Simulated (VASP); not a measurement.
# InAgSe2 (I-42d) in VASP: optical spectrum with PBEsol+rVV10

Aim: the optical spectrum of InAgSe2 with PBEsol+rVV10.

Everything below comes from runs of VASP 6.6.1. Logs are shortened: lines on timing, memory, paths and dates and some standing lists are left out, and cuts for length are marked.

## Step 1: The structure

The structure is tetragonal, space group I-42d (No. 122). The conventional cell has a = 6.090 Å, b = 6.090 Å, c = 11.670 Å, α = 90.00°, β = 90.00°, γ = 90.00°. Around In (site symmetry -4) lie 4 Se at 2.60 Å. Ag (site symmetry -4) is surrounded by 4 Se at 2.60 Å. Se (site symmetry 2) is surrounded by 2 In at 2.60 Å and 2 Ag at 2.60 Å.

## Step 2: Optical spectrum, PBEsol+rVV10

INCAR

```
SYSTEM = InAgSe2
PREC = Accurate
ENCUT = 500
EDIFF = 1E-6
ISMEAR = 0
SIGMA = 0.05
LREAL = .False.
LASPH = .True.
NELM = 80
ALGO = Fast
ISIF = 2
LWAVE = .False.
LCHARG = .False.
GGA = PS
LUSE_VDW = .True.
IVDW_NL = 2
BPARAM = 20.0
CPARAM = 0.0093
LOPTICS = .True.
NBANDS = 58
NEDOS = 1000
CSHIFT = 0.1
```

KPOINTS

```
Automatic mesh
0
Gamma
  6 6 6
  0 0 0
```

POSCAR

```
InAgSe2
1.0
   -3.0450000000      3.0450000000      5.8350000000
    3.0450000000     -3.0450000000      5.8350000000
    3.0450000000      3.0450000000     -5.8350000000
In Ag Se
2 2 4
Direct
    0.2500000000      0.7500000000      0.5000000000
    0.5000000000      0.5000000000      0.0000000000
    0.7500000000      0.2500000000      0.5000000000
    0.0000000000      0.0000000000      0.0000000000
    0.1250000000      0.6250000000      0.0000000000
    0.8750000000      0.8750000000      0.5000000000
    0.6250000000      0.1250000000      0.0000000000
    0.3750000000      0.3750000000      0.5000000000
```

Potentials or basis: VASP PAW PBE potentials, release 64 (In, Ag, Se).

Started as:

```console
$ cat potpaw_PBE.64/In/POTCAR potpaw_PBE.64/Ag/POTCAR potpaw_PBE.64/Se/POTCAR > POTCAR
$ mpirun -np 1 vasp_std > vasp.out
```

OUTCAR:

```text
SYSTEM = InAgSe2
   PREC = Accurate
   ENCUT = 500
   EDIFF = 1E-6
   ISMEAR = 0
   LREAL = .False.
   LASPH = .True.
   NELM = 80
   ISIF = 2
   GGA = PS
   IVDW_NL = 2
   BPARAM = 20.0

 ion  position               nearest neighbor table
   1  0.250  0.750  0.500-   6 2.60   7 2.60   8 2.60   5 2.60
   2  0.500  0.500  0.000-   5 2.60   6 2.60   7 2.60   8 2.60
   3  0.750  0.250  0.500-   5 2.60   6 2.60   8 2.60   7 2.60
   4  0.000  0.000  0.000-   5 2.60   7 2.60   8 2.60   6 2.60
   5  0.125  0.625  0.000-   1 2.60   2 2.60   4 2.60   3 2.60
   6  0.875  0.875  0.500-   1 2.60   3 2.60   4 2.60   2 2.60
   7  0.625  0.125  0.000-   2 2.60   3 2.60   4 2.60   1 2.60
   8  0.375  0.375  0.500-   1 2.60   2 2.60   3 2.60   4 2.60

  LATTYP: Found a body centered tetragonal cell.
 ALAT       =     6.0900000000
 C/A-ratio  =     1.9162561576

  Lattice vectors:

 A1 = (  -3.0450000000,   3.0450000000,   5.8350000000)
 A2 = (   3.0450000000,  -3.0450000000,   5.8350000000)
 A3 = (   3.0450000000,   3.0450000000,  -5.8350000000)

Analysis of symmetry for initial positions (statically):
=====================================================================
 Subroutine PRICEL returns:
 Original cell was already a primitive cell.

 Routine SETGRP: Setting up the symmetry group for a
 body centered tetragonal supercell.

 Subroutine GETGRP returns: Found  8 space group operations
 (whereof  4 operations were pure point group operations)
 out of a pool of 16 trial point group operations.

The static configuration has the point symmetry S_4 .
 The point group associated with its full space group is D_2d.

Analysis of symmetry for dynamics (positions and initial velocities):
=====================================================================
 Subroutine PRICEL returns:
 Original cell was already a primitive cell.

 Routine SETGRP: Setting up the symmetry group for a
 body centered tetragonal supercell.

 Subroutine GETGRP returns: Found  8 space group operations
 (whereof  4 operations were pure point group operations)
 out of a pool of 16 trial point group operations.

The dynamic configuration has the point symmetry S_4 .
 The point group associated with its full space group is D_2d.

 Subroutine INISYM returns: Found  8 space group operations
 (whereof  4 operations are pure point group operations),
 and found     1 'primitive' translations

----------------------------------------------------------------------------------------

                                     Primitive cell

  volume of cell :     216.4091

  direct lattice vectors                    reciprocal lattice vectors
    -3.045000000  3.045000000  5.835000000     0.000000000  0.164203612  0.085689803
     3.045000000 -3.045000000  5.835000000     0.164203612  0.000000000  0.085689803
     3.045000000  3.045000000 -5.835000000     0.164203612  0.164203612  0.000000000

  length of vectors
     7.251984211  7.251984211  7.251984211     0.185217625  0.185217625  0.232218976

  position of ions in fractional coordinates (direct lattice)
     0.250000000  0.750000000  0.500000000
     0.500000000  0.500000000  0.000000000
     0.750000000  0.250000000  0.500000000
     0.000000000  0.000000000  0.000000000
     0.125000000  0.625000000  0.000000000
     0.875000000  0.875000000  0.500000000
     0.625000000  0.125000000  0.000000000
     0.375000000  0.375000000  0.500000000

  ion indices of the primitive-cell ions
   primitive index   ion index
                 1           1
                 2           2
                 3           3
                 4           4
[... 111 lines left out ...]
 Gauss-broadening in eV      SIGMA  =   0.05
  energy-cutoff  :      500.00
  volume of cell :      216.41
 maximum number of plane-waves:      5516
 NGX is ok and might be reduce to    54
   NGX = 27   NGY = 27   NGZ = 27

 number of electron      51.9999997 magnetization

 Free energy of the ion-electron system (eV)
  ---------------------------------------------------
  ext. energy  EPLUGINS =         0.00000000
  ---------------------------------------------------
  free energy    TOTEN  =       -30.09195414 eV

  energy without entropy =      -30.09181385  energy(sigma->0) =      -30.09188400

 E-fermi :   3.0212     XC(G=0):  -9.2177

 val. band max:        2.9415978114   @ k =   0.1667  -0.0000   0.0000
 cond. band min:       3.0668861610   @ k =   0.0000   0.0000   0.0000
 fundamental gap:      0.1252883497
 Fermi energy:         3.0211943612

 k-point     1 :       0.0000    0.0000    0.0000
  band No.  band energies     occupation
      1     -10.4716      2.00000
      2      -9.5443      2.00000
      3      -9.5443      2.00000
      4      -9.5002      2.00000
      5      -3.3341      2.00000
      6      -2.1929      2.00000
[... 973 lines left out ...]
     37       9.9462      0.00000
     38      10.1559      0.00000

 [... further k-points ...]

 [bands above 38 left out]

------------------------ aborting loop because EDIFF is reached ----------------------------------------

  FORCE on cell =-STRESS in cart. coord.  units (eV):
  Direction    XX          YY          ZZ          XY          YZ          ZX
  --------------------------------------------------------------------------------------
  -------------------------------------------------------------------------------------
  Total        0.8436070      0.8436070      1.2174582      0.0000000      0.0000000      0.0000000
  in kB        6.2456166      6.2456166      9.0134113      0.0000000      0.0000000      0.0000000
  external PRESSURE =       7.1682148 kB  Pullay stress =       0.0000000 kB

 VOLUME and BASIS-vectors are now :
 -----------------------------------------------------------------------------
  energy-cutoff  :      500.00
  volume of cell :      216.41
      direct lattice vectors                 reciprocal lattice vectors
    -3.045000000  3.045000000  5.835000000     0.000000000  0.164203612  0.085689803
     3.045000000 -3.045000000  5.835000000     0.164203612  0.000000000  0.085689803
     3.045000000  3.045000000 -5.835000000     0.164203612  0.164203612  0.000000000

 POSITION                                       TOTAL-FORCE (eV/Angst)
 -----------------------------------------------------------------------------------
      3.04500      0.00000      2.91750         0.000000     -0.000000     -0.000000
      0.00000      0.00000      5.83500         0.000000     -0.000000     -0.000000
      0.00000      3.04500      2.91750        -0.000000     -0.000000     -0.000000
      0.00000      0.00000      0.00000        -0.000000     -0.000000      0.000000
      1.52250     -1.52250      4.37625         0.000000     -0.152053     -0.000000
      1.52250      1.52250      7.29375         0.152053     -0.000000     -0.000000
     -1.52250      1.52250      4.37625        -0.000000      0.152053     -0.000000
      1.52250      1.52250      1.45875        -0.152053     -0.000000     -0.000000
 -----------------------------------------------------------------------------------
    total drift:                               -0.000002     -0.000002     -0.000002

  FREE ENERGIE OF THE ION-ELECTRON SYSTEM (eV)
  ---------------------------------------------------
  free  energy   TOTEN  =       -30.0919541445 eV

  energy  without entropy=      -30.0918138482  energy(sigma->0) =      -30.09188400

 electrical conductivity sigma (Mega S m-1) (frequency dependency in vasprun.xml)
  --------------------------------------------------------------------------------------
       0.000       0.000       0.000
       0.000       0.000       0.000
       0.000       0.000       0.000

  frequency dependent IMAGINARY DIELECTRIC FUNCTION (independent particle, no local field effects) density-density
     E(ev)      X         Y         Z        XY        YZ        ZX
  --------------------------------------------------------------------------------------------------------------
     0.00000     0.00000     0.00000     0.00000     0.00000     0.00000     0.00000
     0.33269     0.30920     0.30920    16.09408    -0.00000     0.00000     0.00000
     0.66538     0.51252     0.51252     2.48482    -0.00000     0.00000     0.00000
     0.99807     2.65492     2.65492     6.13282    -0.00000     0.00000    -0.00000
     1.33076     6.31454     6.31454     5.37633    -0.00000     0.00000    -0.00000
     1.66345     3.79235     3.79235     3.07460     0.00000    -0.00000     0.00000
[... 92 lines left out ...]
    32.60362     0.00145     0.00145     0.00147     0.00000    -0.00000    -0.00000
    32.93631     0.00140     0.00140     0.00142     0.00000    -0.00000    -0.00000

  frequency dependent      REAL DIELECTRIC FUNCTION (independent particle, no local field effects) density-density
     E(ev)        X           Y           Z          XY          YZ          ZX
  --------------------------------------------------------------------------------------------------------------
     0.00000    11.15376    11.15376    72.19221     0.00000    -0.00000    -0.00000
     0.33269    10.31528    10.31528    -5.97827     0.00000    -0.00000    -0.00000
     0.66538    11.29974    11.29974     6.72959     0.00000     0.00000    -0.00000
     0.99807    11.96207    11.96207     7.05012    -0.00000    -0.00000    -0.00000
     1.33076     9.91198     9.91198     8.23598     0.00000    -0.00000    -0.00000
     1.66345     8.76135     8.76135     9.11946     0.00000    -0.00000    -0.00000
[... 92 lines left out ...]
    32.60362     0.78200     0.78200     0.78013     0.00000     0.00000     0.00000
    32.93631     0.78675     0.78675     0.78493     0.00000     0.00000     0.00000

  frequency dependent IMAGINARY DIELECTRIC FUNCTION (independent particle, no local field effects) current-current
     E(ev)      X         Y         Z        XY        YZ        ZX
  --------------------------------------------------------------------------------------------------------------
     0.00000    57.47571    57.47571   354.30809     0.00000    -0.00000    -0.00000
     0.33269     5.88152     5.88152     9.55003     0.00000    -0.00000    -0.00000
     0.66538     3.60967     3.60967     4.15911     0.00000    -0.00000    -0.00000
     0.99807     4.82530     4.82530     7.22570     0.00000    -0.00000     0.00000
     1.33076     7.59744     7.59744     6.44963     0.00000    -0.00000     0.00000
     1.66345     4.70200     4.70200     4.04842     0.00000    -0.00000     0.00000
[... 92 lines left out ...]
    32.60362     0.00012     0.00012     0.00012    -0.00000     0.00000    -0.00000
    32.93631     0.00011     0.00011     0.00011    -0.00000     0.00000    -0.00000

  frequency dependent      REAL DIELECTRIC FUNCTION (independent particle, no local field effects) current-current
     E(ev)        X           Y           Z          XY          YZ          ZX
  --------------------------------------------------------------------------------------------------------------
     0.00000    10.07287    10.07287   -10.24384    -0.00000    -0.00000     0.00000
     0.33269    10.24045    10.24045    -7.79050    -0.00000    -0.00000     0.00000
     0.66538    11.16710    11.16710     7.58999    -0.00000    -0.00000     0.00000
     0.99807    11.42055    11.42055     6.42857    -0.00000     0.00000     0.00000
     1.33076     8.93214     8.93214     7.75240    -0.00000     0.00000     0.00000
     1.66345     8.32130     8.32130     8.99898    -0.00000     0.00000     0.00000
[... 92 lines left out ...]
    32.60362     0.78208     0.78208     0.78080     0.00000     0.00000    -0.00000
    32.93631     0.78683     0.78683     0.78559     0.00000     0.00000    -0.00000
```

Wall time 20 min (1 thread of AMD EPYC 7R43 (Zen 3), shared host); peak memory 1.1 GiB.

Results:

| Quantity | Value |
| --- | --- |
| Free energy | -30.0920 eV |
| Pressure | 0.7 GPa |
| Largest force | 0.152 eV/Å |
| Band gap on the k mesh | 0.13 eV, indirect (least direct gap 0.16 eV) |

Forces in eV/Å, atoms in the order of the input:
```
In   0.000  0.000  0.000
In   0.000  0.000  0.000
Ag   0.000  0.000  0.000
Ag   0.000  0.000  0.000
Se   0.000 -0.152  0.000
Se   0.152  0.000  0.000
Se   0.000  0.152  0.000
Se  -0.152  0.000  0.000
```

Stress tensor (GPa, compression positive):
```
0.62 0.00 0.00
0.00 0.62 0.00
0.00 0.00 0.90
```

Levels at points of the mesh, in eV from the valence-band top:
```tsv
k point	band 22	band 23	band 24	band 25	band 26	band 27	band 28	band 29	band 30	band 31
(0.00, 0.00, 0.00)	-1.95	-1.95	-0.07	-0.07	-0.03	0.13	2.32	2.73	4.38	4.38
(0.50, 0.00, 0.00)	-1.67	-1.47	-1.23	-1.07	-0.43	2.19	2.71	3.34	4.21	4.37
(0.50, 0.50, 0.00)	-1.32	-0.85	-0.85	-0.43	-0.43	1.42	1.42	3.38	3.38	4.82
(0.50, 0.50, 0.50)	-1.54	-1.24	-1.24	-0.90	-0.90	2.35	2.35	2.42	2.42	3.06
```

Dielectric function (mean over the directions given):
| energy (eV) | real part | imaginary part |
| --- | --- | --- |
| 0.30 | 4.43 | 7.67 |
| 0.80 | 11.15 | 1.69 |
| 1.30 | 10.10 | 6.00 |
| 1.80 | 10.49 | 3.73 |
| 2.30 | 6.77 | 7.68 |
| 2.79 | 6.31 | 5.73 |
| 3.29 | 6.44 | 5.02 |
| 3.79 | 6.62 | 7.04 |
| 4.29 | 5.49 | 8.05 |
| 4.79 | 3.01 | 7.78 |
| 5.29 | 2.94 | 7.76 |
| 5.79 | 1.48 | 8.93 |
| 6.29 | -0.76 | 7.11 |
| 6.79 | -0.81 | 6.21 |
| 7.29 | -1.80 | 5.61 |
| 7.78 | -2.13 | 4.29 |
| 8.28 | -1.96 | 3.39 |
| 8.78 | -1.75 | 2.96 |
| 9.28 | -1.66 | 2.62 |
| 9.78 | -1.63 | 2.16 |
| 10.38 | -1.38 | 1.59 |
| 10.88 | -1.37 | 1.25 |
| 11.38 | -1.00 | 1.01 |
| 11.88 | -0.81 | 0.89 |
| 12.38 | -0.62 | 0.82 |
| 12.88 | -0.52 | 0.76 |
| 13.37 | -0.39 | 0.68 |
| 13.87 | -0.27 | 0.63 |
| 14.37 | -0.20 | 0.64 |
| 14.87 | -0.20 | 0.64 |
| 15.37 | -0.24 | 0.58 |
| 15.87 | -0.21 | 0.50 |
| 16.37 | -0.19 | 0.39 |
| 16.87 | -0.15 | 0.33 |
| 17.37 | -0.10 | 0.25 |
| 17.87 | -0.06 | 0.16 |
| 18.36 | 0.06 | 0.09 |
| 18.86 | 0.13 | 0.07 |
| 19.36 | 0.19 | 0.04 |
| 19.96 | 0.27 | 0.02 |

Caveat: spectra need much finer meshes, so this one isn't converged; independent-particle spectra lack excitons; the PAW data sets were made with another functional, which shifts forces and pressure a little; spin-orbit coupling is left out, which moves the levels of the heavy elements; the cell's inner coordinates are idealised or old, which leaves forces on the atoms. A k mesh can miss the band edges.
